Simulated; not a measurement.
Crystal: Mo2C.

```
Mo C
1.0
     3.05605    0.00000    0.00000
    -1.52802    2.64662    0.00000
     0.00000    0.00000    4.63896
Mo C
2 1
Direct
  0.66667 0.33333 0.75023
  0.33333 0.66667 0.24977
  0.00000 0.00000 0.50000
```

The cell comes from a database or a generator and needn't be the stable form of this composition.

Base run:

```yaml
Program: an electronic-structure code
Functional: PBEsol
Potentials_or_basis: all-electron LAPW, scalar-relativistic
Cutoff: 303 eV
Density_cutoff: 1212 eV
Basis_error_allowed: 0.002 eV/atom
k_mesh: 10 × 10 × 6
Occupations: fermi-dirac, width 0.05 eV
Spin: no spin polarisation
```

Its results: pressure -5.8 GPa; largest force 0.124 eV/Å.

**Question.** After a change of settings the same cell gave: pressure -10.5 GPa; largest force 0.226 eV/Å. Which change was it?
A. functional from PBEsol to LDA
B. basis error allowed from 0.002 eV/atom to 0.001 eV/atom
C. potentials or basis from all-electron LAPW, scalar-relativistic to all-electron PAW datasets made for the crystal
D. potentials or basis from all-electron LAPW, scalar-relativistic to all-electron LAPW, inner shells corrected to Dirac's equation

**Answer.** A.

LDA binds more tightly than PBEsol, so the same cell stands under less pressure.

Not every run made on this cell is shown here.

Run times: 7 timed runs behind this (inputs of 3 atoms) took 6.2 to 58 s of wall time each (median 18 s), on 2 threads of various AMD EPYC and Arm Neoverse processors. Among them: PBEsol single point (2 runs), 6.2 to 24 s each; LDA band structure, 18 s; PBEsol band structure (3 runs), 18 to 58 s each. Each time covers all that its run computed. The hosts were shared, so the times are rough. The program was a development build.
